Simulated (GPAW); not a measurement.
# Ge (Fd-3m) in GPAW: a series of runs

Aim: see how the results for Ge move with the level of theory and the settings. Levels: rSCAN, r2SCAN, PBE+D3(BJ), BEEF-vdW. Tasks: equation of state, band structure.

All numbers are computed with GPAW 26.7.0; they aren't measurements. Logs are shortened: lines on timing, memory, paths and dates and some standing lists are left out, and cuts for length are marked. The log counts tension as positive stress, the text compression.

**What was measured.**

“Sub-monolayer structures of Ag overlayers on Ge(111): experimental observations and first-principles study”, 2019, arxiv:1908.00180 quotes, for a bulk crystal of Ge: bulk modulus 75.8 GPa.

From “Electronic and optical properties of SixGe1-x-ySny alloys lattice-matched to Ge”, 2021, arxiv:2109.02782, for a bulk crystal of Ge at 300 K: band gap 0.807 eV (direct).

The runs below are set against these values where they give the same quantity.

## 1. The crystal as given

It takes space group Fd-3m (No. 227, cubic). Conventional cell: a = 5.658 Å, b = 5.658 Å, c = 5.658 Å, α = 90.00°, β = 90.00°, γ = 90.00°. Ge (site symmetry -43m) is surrounded by 4 Ge at 2.45 Å.

## 2. Equation of state, rSCAN

File run.py:

```python
from ase.eos import EquationOfState
from ase.io import Trajectory, read
from ase.units import GPa
from gpaw import GPAW, PW

atoms = read('Ge.cif')

traj = Trajectory('eos.traj', 'w')
volumes, energies = [], []
for x in [0.94, 0.96, 0.98, 1.0, 1.02, 1.04, 1.06]:
    a = atoms.copy()
    a.set_cell(atoms.cell * x**(1 / 3), scale_atoms=True)
    calc = GPAW(mode=PW(600),
                xc='MGGA_X_RSCAN+MGGA_C_RSCAN',
                kpts={'size': (8, 8, 8), 'gamma': True},
                occupations={'name': 'fermi-dirac', 'width': 0.05},
                nbands=11,
                convergence={'density': 1e-05, 'energy': 1e-05},
                maxiter=150,
                txt=f'eos-{x:.2f}.txt')
    a.calc = calc
    energies.append(a.get_potential_energy(force_consistent=True))
    volumes.append(a.get_volume())
    p = -a.get_stress()[:3].mean() / GPa
    calc.write(f'eos-{x:.2f}.gpw')
    traj.write(a)
    print(f'{x:.2f} {volumes[-1]:10.4f} A^3 {energies[-1]:14.6f} eV {p:9.3f} GPa', flush=True)

v0, e0, B = EquationOfState(volumes, energies, eos='birchmurnaghan').fit()
print(f'V0 = {v0:.4f} A^3, E0 = {e0:.6f} eV, B0 = {B / GPa:.2f} GPa')
```

File Ge.cif:

```cif
data_Ge
_cell_length_a 4.00068289
_cell_length_b 4.00068289
_cell_length_c 4.00068289
_cell_angle_alpha 60.00000000
_cell_angle_beta 60.00000000
_cell_angle_gamma 60.00000000
_space_group_name_H-M_alt 'P1'
_space_group_name_Hall 'P 1'
_space_group_IT_number 1
loop_
_space_group_symop_operation_xyz
'x,y,z'
loop_
_atom_site_label
_atom_site_type_symbol
_atom_site_symmetry_multiplicity
_atom_site_Wyckoff_symbol
_atom_site_fract_x
_atom_site_fract_y
_atom_site_fract_z
_atom_site_occupancy
Ge1 Ge 1 a 0.7500000000 0.7500000000 0.7500000000 1
Ge2 Ge 1 a 0.5000000000 0.5000000000 0.5000000000 1
```

Potentials or basis: GPAW PAW data sets (gpaw-data 1.2.1), pw.

Started as:

```bash
$ OMP_NUM_THREADS=1 python run.py
```

Log:

```text
__  _  _
 | _ |_)|_||  |
 |__||  | ||/\| - 26.7.0

Input parameters:
  mode=PW(ecut=600.0),
  convergence={'density': 1e-05, 'energy': 1e-05},
  kpts=MonkhorstPack(size=(8, 8, 8), gamma=True),
  maxiter=150,
  nbands=11,
  occupations=Occupations(name='fermi-dirac', width=0.05),
  xc=XC(name='MGGA_X_RSCAN+MGGA_C_RSCAN')

Diagonalizing LCAO Hamiltonian
Converting LCAO to pw mode

             Ge
       Ge

Atoms  # Å, Bohr magnetons
|   | symbol |        x |        y |        z |    initial magnetic moments |
|---|--------|----------|----------|----------|-----------------------------|
| 0 |     Ge | 5.878520 | 3.393965 | 2.399896 | ( 0.0000,  0.0000,  0.0000) |
| 1 |     Ge | 3.919013 | 2.262643 | 1.599931 | ( 0.0000,  0.0000,  0.0000) |

Unit cell  # Å
| periodic |        x |        y |        z |  lengths |    angles |
|----------|----------|----------|----------|----------|-----------|
|      yes | 3.919013 | 0.000000 | 0.000000 | 3.919013 | 60.000000 |
|      yes | 1.959507 | 3.393965 | 0.000000 | 3.919013 | 60.000000 |
|      yes | 1.959507 | 1.131322 | 3.199861 | 3.919013 | 60.000000 |

Number of symmetries: 24
Symmetry operations  # r_c * U_cc + t_c -> r_c
|    | kind |            matrix            |
|----|------|------------------------------|
|  0 |  E   |  1, 0, 0,  0, 1, 0,  0, 0, 1 |
|  1 |  σ   |  1, 0, 0,  0, 0, 1,  0, 1, 0 |
|  2 |  σ   |  1, 0,-1,  0, 1,-1,  0, 0,-1 |
|  3 |  C3  |  1, 0,-1,  0, 0,-1,  0, 1,-1 |
|  4 |  C3  |  1,-1, 0,  0,-1, 1,  0,-1, 0 |
|  5 |  σ   |  1,-1, 0,  0,-1, 0,  0,-1, 1 |
|  6 |  σ   |  0, 1, 0,  1, 0, 0,  0, 0, 1 |
|  7 |  C3  |  0, 1, 0,  0, 0, 1,  1, 0, 0 |
|  8 |  C2  |  0, 1,-1,  1, 0,-1,  0, 0,-1 |
|  9 |  S4  |  0, 1,-1,  0, 0,-1,  1, 0,-1 |
| 10 |  C3  |  0, 0, 1,  1, 0, 0,  0, 1, 0 |
| 11 |  σ   |  0, 0, 1,  0, 1, 0,  1, 0, 0 |
| 12 |  S4  |  0, 0,-1,  1, 0,-1,  0, 1,-1 |
| 13 |  C3  |  0, 0,-1,  0, 1,-1,  1, 0,-1 |
| 14 |  S4  |  0,-1, 1,  1,-1, 0,  0,-1, 0 |
| 15 |  C2  |  0,-1, 1,  0,-1, 0,  1,-1, 0 |
| 16 |  C3  |  0,-1, 0,  1,-1, 0,  0,-1, 1 |
| 17 |  S4  |  0,-1, 0,  0,-1, 1,  1,-1, 0 |
| 18 |  S4  | -1, 1, 0, -1, 0, 1, -1, 0, 0 |
| 19 |  C3  | -1, 1, 0, -1, 0, 0, -1, 0, 1 |
| 20 |  C3  | -1, 0, 1, -1, 1, 0, -1, 0, 0 |
| 21 |  S4  | -1, 0, 1, -1, 0, 0, -1, 1, 0 |
| 22 |  σ   | -1, 0, 0, -1, 1, 0, -1, 0, 1 |
| 23 |  C2  | -1, 0, 0, -1, 0, 1, -1, 1, 0 |

BZ-sampling:
  Number of BZ points: 512
  Number of IBZ points: 29

  Monkhorst-Pack size: [8, 8, 8]
  Monkhorst-Pack shift: [0.0625, 0.0625, 0.0625]

K-points  # in reciprocal-cell coordinates
|     |                                coordinates |     weight |
|-----|--------------------------------------------|------------|
|   0 | (  0.00000000,   0.00000000,   0.00000000) | 0.00195312 |
|   1 | (  0.12500000,   0.12500000,   0.00000000) | 0.01171875 |
|   2 | (  0.12500000,   0.12500000,   0.12500000) | 0.01562500 |
|   3 | (  0.25000000,   0.12500000,   0.12500000) | 0.02343750 |
|   4 | (  0.25000000,   0.25000000,   0.00000000) | 0.01171875 |
|   5 | (  0.25000000,   0.25000000,   0.12500000) | 0.04687500 |
|   6 | (  0.25000000,   0.25000000,   0.25000000) | 0.01562500 |
|   7 | (  0.37500000,   0.25000000,  -0.37500000) | 0.04687500 |
|   8 | (  0.37500000,   0.25000000,   0.12500000) | 0.04687500 |
|   9 | (  0.37500000,   0.25000000,   0.25000000) | 0.04687500 |
| ... |                                            |            |
|  28 | (  0.50000000,   0.50000000,   0.50000000) | 0.00781250 |

Plane wave coefficients: 1433
Cutoff: 600.0 eV

Spin-components: 1 (collinear spins)
Bands:           11
Projectors:      10
Spin-degeneracy: 2
Datatype:        complex128

Parallelization:
  kpt:    1
  domain: 1
  band:   1

Density:
  Valence electrons: 8.0
  Components: 1
  Grid points: [24 24 24]
  Charge: 0.0  # |e|

Potential:
  Grid points: [24 24 24]

species:
  Ge:
    name:    Germanium
    Z:       32.0
    valence: 4
    core:    28
    charge:  0.0  # [|e|]
    compensation charges:
      type: gauss
      rc: 0.32  # [Å]
      lmax: 2
    cutoffs:
      filter: 1.77  # [Å]
      core: 3.42  # [Å]
    projectors
    | kind |    occ | energy [eV] | rcut [Å] |
    |------|--------|-------------|----------|
    |   4s |  2.000 |     -11.726 |    1.005 |
    |   4p |  2.000 |      -3.896 |    1.005 |
    |    s |        |      15.485 |    1.005 |
    |    p |        |      23.315 |    1.005 |
    |    d |        |       0.000 |    1.005 |

    Using partial waves for Ge as LCAO basis

Reference energy: -114195.275705  # eV

eigensolver:
  PPCG
  Converge bands: occupied
  niter=2

density mixing:
  MSR1-Mixer
  Pratt-step length: 0.05
  Maximum mixing coefficient: 0.75
  Old densities: 10
  SVD Regularization: 0.005
  Good broyden scale: 1.0
  Trust region scale: 1.0
  Backstep threshold: 4.0
  History deletion threshold: 6.0
  Fourier metric: weight=20.0, sigma=0.015

occupation numbers:
  Fermi-Dirac:
    width: 0.0500  # eV

poisson solver:
  ecut: 4800.0  # eV

xc functional:
  name: MGGA_X_RSCAN+MGGA_C_RSCAN with 2 nearest neighbor stencil

convergence criteria:
- Maximum integral of absolute [dens]ity change: 1e-05 electrons / valence electron
- Maximum [total energy] change in last 3 cyles: 1e-05 eV / valence electron
- Maximum integral of absolute [eigenst]ate change: 4e-08 eV^2 / valence electron
maximum number of iterations: 150

SCF iterations
|iter     | |      energy | eigst |  dens |
|---------|-|-------------|-------|-------|
|iter:   1| |  -44.094685 | -0.47 |       |
|iter:   2| |  -42.545095 | -2.05 | -0.91 |
|iter:   3| |-153657.772633 | +4.84 | -0.91 |
|iter:   4| |  -39.076355 | +2.26 | +1.87 |
|iter:   5| |  -42.572520 | +0.21 | -0.91 |
|iter:   6| |  -42.593616 | -1.51 | -1.66 |
|iter:   7| |  -42.593995 | -3.46 | -2.09 |
|iter:   8| |  -42.593976 | -4.86 | -2.43 |
|iter:   9| |  -42.593980c| -6.40 | -3.26 |
|iter:  10| |  -42.593981c| -7.45c| -3.50 |
|iter:  11| |  -42.593981c| -7.86c| -4.46 |
|iter:  12| |  -42.593981c| -8.44c| -4.97 |
|iter:  13| |  -42.593981c| -9.17c| -5.73c|

Converged in 13 steps
Energy contributions relative to reference atoms: (reference = -114195.275705)

Energy contributions:
  Kinetic:          33.227898
  Coulomb:         -28.908089
  Zero:             -0.008083
  External:          0.000000
  Xc:              -46.905699
  Entropy:          -0.000016
  Spinorbit:         0.000000
  ----------------------------
  Free energy:     -42.593990
  Extrapolated:    -42.593981

dipole moment: (5.276209, 3.046221, 2.154003)  # |e|*Ang

Fermi level: 6.738
Eigenvalues  # (at kpt = [0.000, 0.000, 0.000])
| band index |      eig [eV] | occ [0-2] |
|------------|---------------|-----------|
|          0 |        -7.360 |     2.000 |
|          1 |         6.420 |     1.997 |
|          2 |         6.420 |     1.997 |
|          3 |         6.420 |     1.997 |
|          4 |         7.495 |     0.000 |
|          5 |         9.185 |     0.000 |
|          6 |         9.185 |     0.000 |
|          7 |         9.185 |     0.000 |
|          8 |        13.705 |     0.000 |
|          9 |        16.395 |     0.000 |
|         10 |        16.395 |     0.000 |

Gap: 0.687 eV
Transition (v -> c):
  (s=0, k=0, n=3, [0.00, 0.00, 0.00]) -> (s=0, k=28, n=4, [0.50, 0.50, 0.50])
Direct/indirect transitions are different
Direct gap: 1.075 eV
Transition at: (s=0, k=0, n=3, [0.00, 0.00, 0.00])

Stress tensor  # eV/Ang^3
|         x |         y |         z |
|-----------|-----------|-----------|
| -0.038369 | -0.000000 |  0.000000 |
|  0.000000 | -0.038369 |  0.000000 |
| -0.000000 |  0.000000 | -0.038369 |

# Writing to eos-0.94.gpw (mode='')
```

It took 2.3 min on 1 thread of Intel Xeon 6975P-C (Granite Rapids), shared host; peak memory 0.43 GiB.

What came out:

| Quantity | Value |
| --- | --- |
| Equilibrium volume | 22.86 Å³/atom (rough: see the caveat) |
| Bulk modulus | 71 GPa (rough) |

Energy against volume, from the lowest point:
| volume (Å³/atom) | energy (meV/atom) |
| --- | --- |
| 21.281 | 27.92 |
| 21.733 | 13.36 |
| 22.186 | 4.25 |
| 22.639 | 0.00 |
| 23.092 | 0.05 |
| 23.545 | 3.85 |
| 23.997 | 10.88 |

Caveat: the PAW data sets were made with another functional, which shifts forces and pressure a little.

## 3. Equation of state, r2SCAN

Edit run.py of step 2 so:

```diff
@@ -5,3 +5,3 @@
 
-atoms = read('Ge.cif')
+atoms = read('Ge.xyz')
 
@@ -13,3 +13,3 @@
     calc = GPAW(mode=PW(600),
-                xc='MGGA_X_RSCAN+MGGA_C_RSCAN',
+                xc='MGGA_X_R2SCAN+MGGA_C_R2SCAN',
                 kpts={'size': (8, 8, 8), 'gamma': True},
```

File Ge.xyz:

```xyz
2
Lattice="0.0000000000 2.8289100000 2.8289100000 2.8289100000 0.0000000000 2.8289100000 2.8289100000 2.8289100000 0.0000000000" Properties=species:S:1:pos:R:3 pbc="T T T"
Ge     4.2433650000      4.2433650000      4.2433650000
Ge     2.8289100000      2.8289100000      2.8289100000
```

Potentials or basis: GPAW PAW data sets (gpaw-data 1.2.1), pw.

Started as:

```bash
$ OMP_NUM_THREADS=1 python run.py
```

Log:

```text
__  _  _
 | _ |_)|_||  |
 |__||  | ||/\| - 26.7.0

Input parameters:
  mode=PW(ecut=600.0),
  convergence={'density': 1e-05, 'energy': 1e-05},
  kpts=MonkhorstPack(size=(8, 8, 8), gamma=True),
  maxiter=150,
  nbands=11,
  occupations=Occupations(name='fermi-dirac', width=0.05),
  xc=XC(name='MGGA_X_R2SCAN+MGGA_C_R2SCAN')

Diagonalizing LCAO Hamiltonian
Converting LCAO to pw mode

           Ge

       Ge

Atoms  # Å, Bohr magnetons
|   | symbol |        x |        y |        z |    initial magnetic moments |
|---|--------|----------|----------|----------|-----------------------------|
| 0 |     Ge | 4.156741 | 4.156741 | 4.156741 | ( 0.0000,  0.0000,  0.0000) |
| 1 |     Ge | 2.771161 | 2.771161 | 2.771161 | ( 0.0000,  0.0000,  0.0000) |

Unit cell  # Å
| periodic |        x |        y |        z |  lengths |    angles |
|----------|----------|----------|----------|----------|-----------|
|      yes | 0.000000 | 2.771161 | 2.771161 | 3.919013 | 60.000000 |
|      yes | 2.771161 | 0.000000 | 2.771161 | 3.919013 | 60.000000 |
|      yes | 2.771161 | 2.771161 | 0.000000 | 3.919013 | 60.000000 |

Number of symmetries: 24
Symmetry operations  # r_c * U_cc + t_c -> r_c
|    | kind |            matrix            |
|----|------|------------------------------|
|  0 |  E   |  1, 0, 0,  0, 1, 0,  0, 0, 1 |
|  1 |  σ   |  1, 0, 0,  0, 0, 1,  0, 1, 0 |
|  2 |  σ   |  1, 0,-1,  0, 1,-1,  0, 0,-1 |
|  3 |  C3  |  1, 0,-1,  0, 0,-1,  0, 1,-1 |
|  4 |  C3  |  1,-1, 0,  0,-1, 1,  0,-1, 0 |
|  5 |  σ   |  1,-1, 0,  0,-1, 0,  0,-1, 1 |
|  6 |  σ   |  0, 1, 0,  1, 0, 0,  0, 0, 1 |
|  7 |  C3  |  0, 1, 0,  0, 0, 1,  1, 0, 0 |
|  8 |  C2  |  0, 1,-1,  1, 0,-1,  0, 0,-1 |
|  9 |  S4  |  0, 1,-1,  0, 0,-1,  1, 0,-1 |
| 10 |  C3  |  0, 0, 1,  1, 0, 0,  0, 1, 0 |
| 11 |  σ   |  0, 0, 1,  0, 1, 0,  1, 0, 0 |
| 12 |  S4  |  0, 0,-1,  1, 0,-1,  0, 1,-1 |
| 13 |  C3  |  0, 0,-1,  0, 1,-1,  1, 0,-1 |
| 14 |  S4  |  0,-1, 1,  1,-1, 0,  0,-1, 0 |
| 15 |  C2  |  0,-1, 1,  0,-1, 0,  1,-1, 0 |
| 16 |  C3  |  0,-1, 0,  1,-1, 0,  0,-1, 1 |
| 17 |  S4  |  0,-1, 0,  0,-1, 1,  1,-1, 0 |
| 18 |  S4  | -1, 1, 0, -1, 0, 1, -1, 0, 0 |
| 19 |  C3  | -1, 1, 0, -1, 0, 0, -1, 0, 1 |
| 20 |  C3  | -1, 0, 1, -1, 1, 0, -1, 0, 0 |
| 21 |  S4  | -1, 0, 1, -1, 0, 0, -1, 1, 0 |
| 22 |  σ   | -1, 0, 0, -1, 1, 0, -1, 0, 1 |
| 23 |  C2  | -1, 0, 0, -1, 0, 1, -1, 1, 0 |

BZ-sampling:
  Number of BZ points: 512
  Number of IBZ points: 29

  Monkhorst-Pack size: [8, 8, 8]
  Monkhorst-Pack shift: [0.0625, 0.0625, 0.0625]

K-points  # in reciprocal-cell coordinates
|     |                                coordinates |     weight |
|-----|--------------------------------------------|------------|
|   0 | (  0.00000000,   0.00000000,   0.00000000) | 0.00195312 |
|   1 | (  0.12500000,   0.12500000,   0.00000000) | 0.01171875 |
|   2 | (  0.12500000,   0.12500000,   0.12500000) | 0.01562500 |
|   3 | (  0.25000000,   0.12500000,   0.12500000) | 0.02343750 |
|   4 | (  0.25000000,   0.25000000,   0.00000000) | 0.01171875 |
|   5 | (  0.25000000,   0.25000000,   0.12500000) | 0.04687500 |
|   6 | (  0.25000000,   0.25000000,   0.25000000) | 0.01562500 |
|   7 | (  0.37500000,   0.25000000,  -0.37500000) | 0.04687500 |
|   8 | (  0.37500000,   0.25000000,   0.12500000) | 0.04687500 |
|   9 | (  0.37500000,   0.25000000,   0.25000000) | 0.04687500 |
| ... |                                            |            |
|  28 | (  0.50000000,   0.50000000,   0.50000000) | 0.00781250 |

Plane wave coefficients: 1433
Cutoff: 600.0 eV

Spin-components: 1 (collinear spins)
Bands:           11
Projectors:      10
Spin-degeneracy: 2
Datatype:        complex128

Parallelization:
  kpt:    1
  domain: 1
  band:   1

Density:
  Valence electrons: 8.0
  Components: 1
  Grid points: [24 24 24]
  Charge: 0.0  # |e|

Potential:
  Grid points: [24 24 24]

species:
  Ge:
    name:    Germanium
    Z:       32.0
    valence: 4
    core:    28
    charge:  0.0  # [|e|]
    compensation charges:
      type: gauss
      rc: 0.32  # [Å]
      lmax: 2
    cutoffs:
      filter: 1.77  # [Å]
      core: 3.42  # [Å]
    projectors
    | kind |    occ | energy [eV] | rcut [Å] |
    |------|--------|-------------|----------|
    |   4s |  2.000 |     -11.726 |    1.005 |
    |   4p |  2.000 |      -3.896 |    1.005 |
    |    s |        |      15.485 |    1.005 |
    |    p |        |      23.315 |    1.005 |
    |    d |        |       0.000 |    1.005 |

    Using partial waves for Ge as LCAO basis

Reference energy: -114195.275705  # eV

eigensolver:
  PPCG
  Converge bands: occupied
  niter=2

density mixing:
  MSR1-Mixer
  Pratt-step length: 0.05
  Maximum mixing coefficient: 0.75
  Old densities: 10
  SVD Regularization: 0.005
  Good broyden scale: 1.0
  Trust region scale: 1.0
  Backstep threshold: 4.0
  History deletion threshold: 6.0
  Fourier metric: weight=20.0, sigma=0.015

occupation numbers:
  Fermi-Dirac:
    width: 0.0500  # eV

poisson solver:
  ecut: 4800.0  # eV

xc functional:
  name: MGGA_X_R2SCAN+MGGA_C_R2SCAN with 2 nearest neighbor stencil

convergence criteria:
- Maximum integral of absolute [dens]ity change: 1e-05 electrons / valence electron
- Maximum [total energy] change in last 3 cyles: 1e-05 eV / valence electron
- Maximum integral of absolute [eigenst]ate change: 4e-08 eV^2 / valence electron
maximum number of iterations: 150

SCF iterations
|iter     | |      energy | eigst |  dens |
|---------|-|-------------|-------|-------|
|iter:   1| |  -25.719586 | -0.40 |       |
|iter:   2| |  -24.874306 | -2.10 | -0.91 |
|iter:   3| |  -24.906651 | -1.73 | -0.91 |
|iter:   4| |  -24.914764 | -3.44 | -1.44 |
|iter:   5| |  -24.914915 | -3.93 | -2.36 |
|iter:   6| |  -24.914974 | -4.99 | -3.00 |
|iter:   7| |  -24.914975c| -6.57 | -3.84 |
|iter:   8| |  -24.914975c| -7.91c| -4.46 |
|iter:   9| |  -24.914975c| -8.51c| -5.04c|

Converged in 9 steps
Energy contributions relative to reference atoms: (reference = -114195.275705)

Energy contributions:
  Kinetic:          31.452823
  Coulomb:         -27.203287
  Zero:             -0.060664
  External:          0.000000
  Xc:              -29.103839
  Entropy:          -0.000017
  Spinorbit:         0.000000
  ----------------------------
  Free energy:     -24.914984
  Extrapolated:    -24.914975

dipole moment: (3.733825, 3.733825, 3.733825)  # |e|*Ang

Fermi level: 6.774
Eigenvalues  # (at kpt = [0.000, 0.000, 0.000])
| band index |      eig [eV] | occ [0-2] |
|------------|---------------|-----------|
|          0 |        -7.333 |     2.000 |
|          1 |         6.457 |     1.997 |
|          2 |         6.457 |     1.997 |
|          3 |         6.457 |     1.997 |
|          4 |         7.549 |     0.000 |
|          5 |         9.214 |     0.000 |
|          6 |         9.214 |     0.000 |
|          7 |         9.214 |     0.000 |
|          8 |        13.747 |     0.000 |
|          9 |        16.428 |     0.000 |
|         10 |        16.428 |     0.000 |

Gap: 0.691 eV
Transition (v -> c):
  (s=0, k=0, n=3, [0.00, 0.00, 0.00]) -> (s=0, k=28, n=4, [0.50, 0.50, 0.50])
Direct/indirect transitions are different
Direct gap: 1.092 eV
Transition at: (s=0, k=0, n=3, [0.00, 0.00, 0.00])

Stress tensor  # eV/Ang^3
|         x |         y |         z |
|-----------|-----------|-----------|
| -0.038696 | -0.000000 |  0.000000 |
| -0.000000 | -0.038696 | -0.000000 |
|  0.000000 | -0.000000 | -0.038696 |

# Writing to eos-0.94.gpw (mode='')
```

Run time: 6.3 min. Hardware: 1 thread of Intel Xeon Platinum 8259CL at 2.50GHz (Skylake/Cascade Lake), shared host; peak memory 0.47 GiB.

What came out:

- Equilibrium volume: 22.88 Å³/atom (rough: see the caveat)
- Bulk modulus: 71 GPa (rough)

Energy against volume, from the lowest point:
```csv
volume (Å³/atom),energy (meV/atom)
21.281,28.50
21.733,13.78
22.186,4.50
22.639,0.09
23.092,0.00
23.545,3.67
23.997,10.60
```

Caveat: the PAW data sets were made with another functional, which shifts forces and pressure a little.

## 4. Equation of state, PBE+D3(BJ)

Edit run.py of step 3 so:

```diff
@@ -1,7 +1,16 @@
+from ase import Atoms
+from ase.calculators.mixing import SumCalculator
 from ase.eos import EquationOfState
-from ase.io import Trajectory, read
+from ase.io import Trajectory
 from ase.units import GPa
+from dftd3.ase import DFTD3
 from gpaw import GPAW, PW
 
-atoms = read('Ge.xyz')
+atoms = Atoms(['Ge', 'Ge'],
+              cell=[[0.0, 2.82891, 2.82891],
+                    [2.82891, 0.0, 2.82891],
+                    [2.82891, 2.82891, 0.0]],
+              scaled_positions=[[0.75, 0.75, 0.75],
+                                [0.5, 0.5, 0.5]],
+              pbc=True)
 
@@ -13,3 +22,3 @@
     calc = GPAW(mode=PW(600),
-                xc='MGGA_X_R2SCAN+MGGA_C_R2SCAN',
+                xc='PBE',
                 kpts={'size': (8, 8, 8), 'gamma': True},
@@ -20,4 +29,4 @@
                 txt=f'eos-{x:.2f}.txt')
-    a.calc = calc
-    energies.append(a.get_potential_energy(force_consistent=True))
+    a.calc = SumCalculator([calc, DFTD3(method='pbe', damping='d3bj')])
+    energies.append(a.get_potential_energy())
     volumes.append(a.get_volume())
```

Started as:

```bash
$ OMP_NUM_THREADS=1 python run.py
```

It took 82 s on 1 thread of Intel Xeon Platinum 8259CL at 2.50GHz (Skylake/Cascade Lake), shared host; peak memory 0.23 GiB.

Results (log left out):

| Item | Value |
| --- | --- |
| Equilibrium volume | 23.24 Å³/atom |
| Bulk modulus | 63 GPa |
| Pressure derivative of the bulk modulus | 5.5 (rough: it moves with the points fitted) |

Energy against volume, from the lowest point:
| volume (Å³/atom) | energy (meV/atom) |
| --- | --- |
| 21.281 | 39.04 |
| 21.733 | 21.96 |
| 22.186 | 10.17 |
| 22.639 | 3.08 |
| 23.092 | 0.00 |
| 23.545 | 0.53 |
| 23.997 | 4.32 |

(Part 1 of 2 ends here.)
